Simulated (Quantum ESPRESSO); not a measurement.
# RbCo2Se2 (I4/mmm) in Quantum ESPRESSO: single point with PBE

Aim: the single point of RbCo2Se2 with PBE.

All numbers are computed with Quantum ESPRESSO 7.5; they aren't measurements. Logs are shortened: lines on timing, memory, paths and dates and some standing lists are left out, and cuts for length are marked.

### 1 The crystal as given

Symmetry: I4/mmm, No. 139, tetragonal system. Conventional cell: a = 3.917 Å, b = 3.917 Å, c = 13.952 Å, α = 90.00°, β = 90.00°, γ = 90.00°. Rb (site symmetry 4/mmm) is surrounded by 8 Se at 3.52 Å and 4 Rb at 3.92 Å and 8 Co at 4.00 Å. Around Se (site symmetry 4mm) lie 4 Co at 2.36 Å. Co (site symmetry -4m2) has 4 Se at 2.36 Å as nearest neighbours.

The cell comes from a database or a generator and needn't be the stable form of this composition.

### 2 Single point, PBE, collinear spin, ferromagnetic start

pw.in

```
&CONTROL
  calculation = 'scf'
  prefix = 'pwscf'
  outdir = './tmp'
  pseudo_dir = './pseudo'
  tprnfor = .true.
  tstress = .true.
  disk_io = 'nowf'
/
&SYSTEM
  ibrav = 0
  nat = 5
  ntyp = 3
  ecutwfc = 60
  ecutrho = 440
  nbnd = 40
  occupations = 'smearing'
  smearing = 'fd'
  degauss = 0.00367493
  nspin = 2
  starting_magnetization(1) = 0
  starting_magnetization(2) = 0
  starting_magnetization(3) = 0.2059
/
&ELECTRONS
  conv_thr = 1d-09
  electron_maxstep = 120
  mixing_beta = 0.3
/
ATOMIC_SPECIES
Rb    85.4678 Rb_ONCV_PBE-1.0.oncvpsp.upf
Se    78.9710 Se_pbe_v1.uspp.F.UPF
Co    58.9332 Co_pbe_v1.2.uspp.F.UPF
CELL_PARAMETERS angstrom
  -1.9587150000    1.9587150000    6.9761120000
   1.9587150000   -1.9587150000    6.9761120000
   1.9587150000    1.9587150000   -6.9761120000
ATOMIC_POSITIONS crystal
Rb     0.0000000000    0.0000000000    0.0000000000
Se     0.6559150000    0.6559150000    0.0000000000
Se     0.3440850000    0.3440850000    0.0000000000
Co     0.2500000000    0.7500000000    0.5000000000
Co     0.7500000000    0.2500000000    0.5000000000
K_POINTS automatic
10 10 10 0 0 0
```

Potentials or basis: SSSP 1.3 efficiency PBE.

Command:

```console
$ OMP_NUM_THREADS=1 mpirun -n 2 pw.x -nk 2 -in pw.in > pw.out
```

pw.out:

```text
This program is part of the open-source Quantum ESPRESSO suite
     for quantum simulation of materials; please cite
         "P. Giannozzi et al., J. Phys.:Condens. Matter 21 395502 (2009);
         "P. Giannozzi et al., J. Phys.:Condens. Matter 29 465901 (2017);
         "P. Giannozzi et al., J. Chem. Phys. 152 154105 (2020);
     in publications or presentations arising from this work. More details at

     Message from routine setup:
     using ibrav=0 with symmetry is DISCOURAGED, use correct ibrav instead

     K-points division:     npool     =       2
     Subspace diagonalization in iterative solution of the eigenvalue problem:
     a serial algorithm will be used

     G-vector sticks info
     --------------------
     sticks:   dense  smooth     PW     G-vecs:    dense   smooth      PW
     Sum        4831    2621    879               112605    45357    8821

     Using Slab Decomposition

     bravais-lattice index     =            0
     lattice parameter (alat)  =      14.1842  a.u.
     unit-cell volume          =     722.4579 (a.u.)^3
     number of atoms/cell      =            5
     number of atomic types    =            3
     number of electrons       =        55.00
     number of Kohn-Sham states=           40
     kinetic-energy cutoff     =      60.0000  Ry
     charge density cutoff     =     440.0000  Ry
     scf convergence threshold =      1.0E-09
     mixing beta               =       0.3000
     number of iterations used =            8  plain     mixing
     Exchange-correlation= SLA  PW   PBE  PBE
                           (   1   4   3   4   0   0   0)

     celldm(1)=  14.184188  celldm(2)=   0.000000  celldm(3)=   0.000000
     celldm(4)=   0.000000  celldm(5)=   0.000000  celldm(6)=   0.000000

     crystal axes: (cart. coord. in units of alat)
               a(1) = (  -0.260955   0.260955   0.929411 )
               a(2) = (   0.260955  -0.260955   0.929411 )
               a(3) = (   0.260955   0.260955  -0.929411 )

     reciprocal axes: (cart. coord. in units 2 pi/alat)
               b(1) = ( -0.000000  1.916039  0.537975 )
               b(2) = (  1.916039 -0.000000  0.537975 )
               b(3) = (  1.916039  1.916039  0.000000 )

     PseudoPot. # 1 for Rb read from file:
     Rb_ONCV_PBE-1.0.oncvpsp.upf
     Pseudo is Norm-conserving, Zval =  9.0
     Generated using ONCVPSP code by D. R. Hamann
     Using radial grid of 2308 points,  6 beta functions with:
                l(1) =   0
                l(2) =   0
                l(3) =   1
                l(4) =   1
                l(5) =   2
                l(6) =   2

     PseudoPot. # 2 for Se read from file:
     Se_pbe_v1.uspp.F.UPF
     Pseudo is Ultrasoft + core correction, Zval =  6.0
     Generated by new atomic code, or converted to UPF format
     Using radial grid of  877 points,  6 beta functions with:
                l(1) =   0
                l(2) =   0
                l(3) =   1
                l(4) =   1
                l(5) =   2
                l(6) =   2
     Q(r) pseudized with  8 coefficients,  rinner =    1.300   1.300   1.300
                                                       1.300   1.300

     PseudoPot. # 3 for Co read from file:
     Co_pbe_v1.2.uspp.F.UPF
     Pseudo is Ultrasoft + core correction, Zval = 17.0
     Generated by new atomic code, or converted to UPF format
     Using radial grid of  863 points,  6 beta functions with:
                l(1) =   0
                l(2) =   0
                l(3) =   1
                l(4) =   1
                l(5) =   2
                l(6) =   2
     Q(r) pseudized with  8 coefficients,  rinner =    1.200   1.200   1.200
                                                       1.200   1.200

     atomic species   valence    mass     pseudopotential
     Rb                9.00    85.46780     Rb( 1.00)
     Se                6.00    78.97100     Se( 1.00)
     Co               17.00    58.93320     Co( 1.00)

     Starting magnetic structure
     atomic species   magnetization
     Rb              0.000
     Se              0.000
     Co              0.206

     16 Sym. Ops., with inversion, found

   Cartesian axes

     site n.     atom                  positions (alat units)
         1        Rb     tau(   1) = (   0.0000000   0.0000000   0.0000000  )
         2        Se     tau(   2) = (   0.0000000  -0.0000000   1.2192293  )
         3        Se     tau(   3) = (  -0.0000000   0.0000000   0.6395928  )
         4        Co     tau(   4) = (   0.2609550   0.0000000   0.4647055  )
         5        Co     tau(   5) = (   0.0000000   0.2609550   0.4647055  )

     number of k points=   102  Fermi-Dirac smearing, width (Ry)=  0.0037

     Number of k-points >= 100: set verbosity='high' to print them.

     Dense  grid:   112605 G-vectors     FFT dimensions: (  96,  96,  96)

     Smooth grid:    45357 G-vectors     FFT dimensions: (  72,  72,  72)

     Check: negative core charge=   -0.000010
     Generating pointlists ...
     new r_m :   0.1936 (alat units)  2.7455 (a.u.) for type    1
     new r_m :   0.1296 (alat units)  1.8380 (a.u.) for type    2
     new r_m :   0.1296 (alat units)  1.8380 (a.u.) for type    3

     Initial potential from superposition of free atoms

     starting charge      52.9751, renormalised to      55.0000
     Starting wfcs are   39 randomized atomic wfcs +    1 random wfcs

     Self-consistent Calculation

     iteration #  1     ecut=    60.00 Ry     beta= 0.30
     Davidson diagonalization with overlap
     ethr =  1.00E-02,  avg # of iterations =  5.4

     total energy              =    -729.62066899 Ry
     estimated scf accuracy    <      11.14983461 Ry

     total magnetization       =     5.37 Bohr mag/cell
     absolute magnetization    =     5.69 Bohr mag/cell

     iteration #  2     ecut=    60.00 Ry     beta= 0.30
     Davidson diagonalization with overlap
     ethr =  1.00E-02,  avg # of iterations =  3.0

     total energy              =    -731.65624111 Ry
     estimated scf accuracy    <      18.33046828 Ry

     total magnetization       =     0.43 Bohr mag/cell
     absolute magnetization    =     0.57 Bohr mag/cell

     iteration #  3     ecut=    60.00 Ry     beta= 0.30
     Davidson diagonalization with overlap
     ethr =  1.00E-02,  avg # of iterations =  2.0

     total energy              =    -733.23310004 Ry
     estimated scf accuracy    <       0.11775709 Ry

     total magnetization       =     4.34 Bohr mag/cell
     absolute magnetization    =     4.44 Bohr mag/cell

     iteration #  4     ecut=    60.00 Ry     beta= 0.30
     Davidson diagonalization with overlap
     ethr =  2.14E-04,  avg # of iterations =  6.1

     total energy              =    -733.25539610 Ry
     estimated scf accuracy    <       0.03294746 Ry

     total magnetization       =     4.16 Bohr mag/cell
     absolute magnetization    =     4.27 Bohr mag/cell

     iteration #  5     ecut=    60.00 Ry     beta= 0.30
     Davidson diagonalization with overlap
     ethr =  5.99E-05,  avg # of iterations =  2.0

     total energy              =    -733.26270662 Ry
     estimated scf accuracy    <       0.02403178 Ry

     total magnetization       =     3.86 Bohr mag/cell
     absolute magnetization    =     3.98 Bohr mag/cell

     iteration #  6     ecut=    60.00 Ry     beta= 0.30
     Davidson diagonalization with overlap
     ethr =  4.37E-05,  avg # of iterations =  3.6

     total energy              =    -733.26820267 Ry
     estimated scf accuracy    <       0.00675446 Ry

     total magnetization       =     3.51 Bohr mag/cell
     absolute magnetization    =     3.64 Bohr mag/cell

     iteration #  7     ecut=    60.00 Ry     beta= 0.30
     Davidson diagonalization with overlap
     ethr =  1.23E-05,  avg # of iterations =  2.4

     total energy              =    -733.27043619 Ry
     estimated scf accuracy    <       0.00372942 Ry

     total magnetization       =     3.23 Bohr mag/cell
     absolute magnetization    =     3.36 Bohr mag/cell
[... 58 lines left out ...]
     total magnetization       =     2.40 Bohr mag/cell
     absolute magnetization    =     2.50 Bohr mag/cell

     iteration # 14     ecut=    60.00 Ry     beta= 0.30
     Davidson diagonalization with overlap
     ethr =  2.72E-08,  avg # of iterations =  1.8

     total energy              =    -733.27326721 Ry
     estimated scf accuracy    <       0.00000034 Ry

     total magnetization       =     2.39 Bohr mag/cell
     absolute magnetization    =     2.48 Bohr mag/cell

     iteration # 15     ecut=    60.00 Ry     beta= 0.30
     Davidson diagonalization with overlap
     ethr =  6.24E-10,  avg # of iterations =  2.8

     total energy              =    -733.27326724 Ry
     estimated scf accuracy    <       0.00000003 Ry

     total magnetization       =     2.39 Bohr mag/cell
     absolute magnetization    =     2.48 Bohr mag/cell

     iteration # 16     ecut=    60.00 Ry     beta= 0.30
     Davidson diagonalization with overlap
     ethr =  6.21E-11,  avg # of iterations =  4.0

     total energy              =    -733.27326747 Ry
     estimated scf accuracy    <       0.00000003 Ry

     total magnetization       =     2.39 Bohr mag/cell
     absolute magnetization    =     2.48 Bohr mag/cell

     iteration # 17     ecut=    60.00 Ry     beta= 0.30
     Davidson diagonalization with overlap
     ethr =  5.40E-11,  avg # of iterations =  2.1

     total energy              =    -733.27326751 Ry
     estimated scf accuracy    <          1.1E-09 Ry

     total magnetization       =     2.39 Bohr mag/cell
     absolute magnetization    =     2.48 Bohr mag/cell

     iteration # 18     ecut=    60.00 Ry     beta= 0.30
     Davidson diagonalization with overlap
     ethr =  2.06E-12,  avg # of iterations =  4.4

     Magnetic moment per site  (integrated on atomic sphere of radius R)
     atom   1 (R=0.194)  charge=  7.8797  magn=  0.0190
     atom   2 (R=0.130)  charge=  3.3640  magn=  0.0441
     atom   3 (R=0.130)  charge=  3.3640  magn=  0.0441
     atom   4 (R=0.130)  charge= 15.3191  magn=  1.0657
     atom   5 (R=0.130)  charge= 15.3191  magn=  1.0657

     End of self-consistent calculation

     Number of k-points >= 100: set verbosity='high' to print the bands.

     the Fermi energy is     9.2040 ev

!    total energy              =    -733.27326752 Ry
     estimated scf accuracy    <          8.3E-10 Ry
     smearing contrib. (-TS)   =      -0.00251727 Ry
     internal energy E=F+TS    =    -733.27075025 Ry

     The total energy is F=E-TS. E is the sum of the following terms:
     one-electron contribution =    -682.69970984 Ry
     hartree contribution      =     362.47966647 Ry
     xc contribution           =    -132.46760261 Ry
     ewald contribution        =    -280.58310428 Ry

     total magnetization       =     2.39 Bohr mag/cell
     absolute magnetization    =     2.48 Bohr mag/cell

     convergence has been achieved in  18 iterations

     Forces acting on atoms (cartesian axes, Ry/au):

     atom    1 type  1   force =     0.00000000   -0.00000000    0.00000000
     atom    2 type  2   force =    -0.00000000   -0.00000000    0.00008573
     atom    3 type  2   force =     0.00000000    0.00000000   -0.00008573
     atom    4 type  3   force =    -0.00000000   -0.00000000   -0.00000000
     atom    5 type  3   force =     0.00000000    0.00000000    0.00000000

     Total force =     0.000121     Total SCF correction =     0.000019
     SCF correction compared to forces is large: reduce conv_thr to get better values

     Computing stress (Cartesian axis) and pressure

          total   stress  (Ry/bohr**3)                   (kbar)     P=       -2.20
  -0.00001996  -0.00000000  -0.00000000           -2.94       -0.00       -0.00
   0.00000000  -0.00001996  -0.00000000            0.00       -2.94       -0.00
  -0.00000000  -0.00000000  -0.00000501           -0.00       -0.00       -0.74

=------------------------------------------------------------------------------=
   JOB DONE.
=------------------------------------------------------------------------------=
```

Wall time 71 min (2 MPI ranks of Arm Neoverse N1, shared host); peak memory 1.5 GiB.

Results:

* Free energy: -9976.6911 eV
* Pressure: -0.2 GPa
* Band gap on the k mesh: none (metal or under the smearing width)
* Net moment: 2.39 μB per cell
* Absolute moment: 2.48 μB per cell
* Site moments: Rb +0.02; Se +0.04; Co +1.07 μB
* Valence electrons inside the program's atomic spheres: Rb 7.88; Se 3.36; Co 15.32

Forces on the atoms (eV/Å):
```
Rb   0.000  0.000  0.000
Se   0.000  0.000  0.002
Se   0.000  0.000 -0.002
Co   0.000  0.000  0.000
Co   0.000  0.000  0.000
```

Stress tensor (GPa, compression positive):
```
-0.29  0.00  0.00
 0.00 -0.29  0.00
 0.00  0.00 -0.07
```

Levels at points of the mesh, in eV from the Fermi level:
Spin up:
```tsv
k point	band 26	band 27	band 28	band 29	band 30	band 31
(0.00, 0.00, 0.00)	-0.99	-0.81	0.43	0.93	0.93	1.33
(0.00, 0.00, -0.50)	-1.45	-1.45	-1.45	-0.55	-0.53	2.96
(0.00, -0.50, 0.00)	-1.72	-0.09	-0.07	0.23	0.35	2.75
(-0.50, -0.50, -0.50)	-0.96	-0.81	-0.81	0.88	0.88	2.70
```
Spin down:
```
              k point  band 23  band 24  band 25  band 26  band 27  band 28  band 29  band 30
   (0.00, 0.00, 0.00)    -0.72    -0.16    -0.03    -0.03     0.65     0.90     1.43     1.64
  (0.00, 0.00, -0.50)    -1.52    -1.47    -0.61    -0.53    -0.38    -0.38     0.67     0.69
  (0.00, -0.50, 0.00)    -1.05    -1.05    -0.80    -0.78     0.67     0.74     1.07     1.20
(-0.50, -0.50, -0.50)    -0.49    -0.34    -0.16     0.00     0.00     0.65     1.60     1.60
```

With open d or f shells a metallic result of PBE can be an artefact of self-interaction; +U or a hybrid may open a gap.
